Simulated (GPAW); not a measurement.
Crystal: BAs.

```
CELL_PARAMETERS angstrom
0.00000 2.38850 2.38850
2.38850 0.00000 2.38850
2.38850 2.38850 0.00000
ATOMIC_POSITIONS crystal
As 0.75000 0.75000 0.75000
B 0.00000 0.00000 0.00000
```

```yaml
Program: GPAW 26.7.0
Task: relaxation of cell and atoms
Functional: PBEsol
Dispersion: D3(BJ)
Potentials_or_basis: PAW data sets generated in the run's folder for this functional
Cutoff: 800 eV
Basis: pw
k_mesh: 10 × 10 × 10
Occupations: fermi-dirac, width 0.05 eV
Spin: no spin polarisation
```

At the start: pressure -3.5 GPa; volume 13.63 Å³/atom.

Task: Where does the relaxation end?

Result: Over 3 steps the energy falls by 3.5 meV/atom and the volume is 13.28 Å³/atom (-2.5 %); space group F-43m (No. 216, to 0.05 Å).

Step by step:
```csv
step,energy change (eV),largest force (eV/Å),pressure (GPa),volume (Å³)
1,0.0000,0.0000,-3.50,27.25
2,-0.0032,0.0000,-2.64,27.08
3,-0.0070,0.0000,0.08,26.57
```

Final structure:
```xyz
2
Lattice="0.0000 2.3684 2.3684 2.3684 0.0000 2.3684 2.3684 2.3684 0.0000" Properties=species:S:1:pos:R:3 pbc="T T T"
As    3.5525    3.5525    3.5525
B     0.0000    0.0000    0.0000
```

Caveat: the real-space grid changes only in steps as the cell moves.

Timing: the PBEsol+D3(BJ) cell relaxation behind this (2 atoms in its input) needed 44 s of wall time on one thread of Arm Neoverse V1. The host was shared with other jobs, which can slow a run.
